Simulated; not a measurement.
A run of the program:

input.yaml

```yaml
crystal:
  lattice:
    - [3.589, 0.0, 0.0]
    - [-1.7945, 3.1081651742, 0.0]
    - [0.0, 0.0, 4.911]
  atoms:
    - { symbol: Ca, position: [0.0, 0.0, 0.0] }
    - { symbol: O, position: [0.6666666667, 0.3333333333, 0.2341] }
    - { symbol: O, position: [0.3333333333, 0.6666666667, 0.7659] }
    - { symbol: H, position: [0.6666666667, 0.3333333333, 0.4285] }
    - { symbol: H, position: [0.3333333333, 0.6666666667, 0.5715] }
kpoints:
  mp_grid: { grid: [9, 9, 6] }
scf:
  occupations: { method: fermi_dirac, width: 0.05 }
hamiltonian:
  xc: pbesol
  pseudopotentials: { kind: all_electron, lapw: { basis_error: 0.001 } }
output:
  forces: true
  stress: true
  eigenvalues: true
  populations: true
```

Potentials or basis: all-electron LAPW, scalar-relativistic.

Run with:

```bash
$ dft run input.yaml --threads 4 --pin off --max-ram 12288MiB --backend cpu --events-out ev --progress --plain --runs-dir out
```

Hardware: 4 threads of Arm Neoverse V1 (shared host).

Problem. How long does it take, and how much memory?

Solution. It took 28 s on 4 threads of Arm Neoverse V1 (shared host), peak memory 1.1 GiB. Counts: scf iterations 9, plane waves 3101, k points 62, bands 23.
